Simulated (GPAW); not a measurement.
Write an ASE script for GPAW 26.7.0 that does the following.

```
Task                : relaxation of cell and atoms
Functional          : PBEsol
Potentials or basis : PAW data sets generated in the run's folder for this functional
Cutoff              : 800 eV
Basis               : pw
k mesh              : 8 × 8 × 8
Occupations         : fermi-dirac, width 0.05 eV
Spin                : no spin polarisation
Target pressure     : 2 GPa
Maxiter             : 150
Optimizer           : BFGS
Fmax                : 0.02 eV/Å
Max steps           : 60
Target pressure     : 2 GPa
Convergence         : density=1e-05 forces=0.0001
```

The structure of MgSe lies in MgSe.xyz:

```xyz
2
Lattice="0.0000000000 2.7255000000 2.7255000000 2.7255000000 0.0000000000 2.7255000000 2.7255000000 2.7255000000 0.0000000000" Properties=species:S:1:pos:R:3 pbc="T T T"
Se     2.7255000000      2.7255000000      2.7255000000
Mg     0.0000000000      0.0000000000      0.0000000000
```

One way to write it, as run:

run.py

```python
from ase.filters import FrechetCellFilter
from ase.io import read, write
from ase.optimize import BFGS
from ase.units import GPa
from gpaw import GPAW, PW, setup_paths

setup_paths.insert(0, '.')

atoms = read('MgSe.xyz')

calc = GPAW(mode=PW(800),
            xc='PBEsol',
            kpts={'size': (8, 8, 8), 'gamma': True},
            occupations={'name': 'fermi-dirac', 'width': 0.05},
            nbands=16,
            convergence={'density': 1e-05, 'forces': 0.0001},
            maxiter=150,
            txt='gpaw.txt')
atoms.calc = calc
opt = BFGS(FrechetCellFilter(atoms, scalar_pressure=2 * GPa), trajectory='relax.traj', logfile='-')
done = opt.run(fmax=0.02, steps=60)
calc.write('gs.gpw')
write('result.traj', atoms)
print('Converged:', done)
print('Cell:', atoms.cell.cellpar().round(4))
print('Volume:', round(atoms.get_volume(), 4))
print(atoms.get_scaled_positions().round(5))
```

Potentials or basis: PAW data sets generated in the run's folder for this functional, pw.

Launch:

```sh
$ gpaw-setup -f PBEsol Mg Se
$ OMP_NUM_THREADS=1 python run.py
```

Results of the run:

```yaml
Relaxed_volume: 19.66 Å³/atom
Relaxed_cell: a = 3.817 Å, b = 3.817 Å, c = 3.817 Å, α = 60.00°, β = 60.00°, γ = 60.00°
Space_group_after_relaxing_to_0.05_Å: Fm-3m (No. 225)
Energy_change_on_relaxing_the_enthalpy_is_what_falls: +3.7 meV/atom
Ionic_steps: 3
Pressure_after_relaxing: 2.1 GPa
Band_gap_on_the_k_mesh: 1.82 eV, indirect (least direct gap 2.72 eV)
```

Caveat: the real-space grid changes only in steps as the cell moves.

Run time: 55 s on 1 thread of Arm Neoverse V1, on a shared host, peak memory 0.2 GiB.
